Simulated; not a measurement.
Crystal: CuO.

```
Cu O
1.0
     2.87950    0.00000    0.00000
     0.03907    2.87928    0.00000
     0.01750    0.01724    5.17634
Cu O
2 2
Direct
  0.00000 0.50000 0.00000
  0.50000 0.00000 0.50000
  0.99842 0.00167 0.74989
  0.00158 0.99833 0.25011
```

The cell comes from a database or a generator and needn't be the stable form of this composition.

- Program: an electronic-structure code
- Task: relaxation of cell and atoms
- Functional: LDA
- Potentials or basis: all-electron LAPW, scalar-relativistic
- Basis error allowed: 0.002 eV/atom
- k mesh: 7 × 7 × 4
- Occupations: fermi-dirac, width 0.05 eV
- Spin: no spin polarisation

At the start: volume 10.73 Å³/atom.

Where does the relaxation end?

Over 6 steps the energy falls by 14.4 meV/atom and the volume is 10.28 Å³/atom (-4.2 %); space group P4_2/mmc (No. 131, to 0.05 Å).

The path:
```
step  energy change (eV)  largest force (eV/Å)  volume (Å³)
   1              0.0000                0.0156        42.92
   2             -0.0421                0.0111        42.03
   3             -0.0573                0.0042        41.03
   4             -0.0575                0.0015        41.09
   5             -0.0576                0.0004        41.11
   6             -0.0576                0.0003        41.11
```

Final structure:
```yaml
crystal:
  lattice:
    - [2.85391, -0.01685, -0.00433]
    - [0.02188, 2.85387, -0.00432]
    - [0.00945, 0.00933, 5.04755]
  atoms:
    - { symbol: Cu, position: [0.00000, 0.50000, 0.00000] }
    - { symbol: Cu, position: [0.50000, 0.00000, 0.50000] }
    - { symbol: O, position: [0.99986, 0.00015, 0.75000] }
    - { symbol: O, position: [0.00014, 0.99985, 0.25000] }
```

Caveat: the k mesh is thin for a metal, which can move the energy by tens of meV per atom; the run has no spin polarisation.

The LDA cell relaxation behind this (4 atoms in its input) took 1.9 min (wall time) on 2 threads of Arm Neoverse V1, with a peak memory of 0.78 GiB. The command was `dft run input.yaml --threads 2 --pin off --max-ram 6144MiB --backend cpu --events-out ev --progress --plain --runs-dir out`. The host was shared with other jobs. The program was a development build.
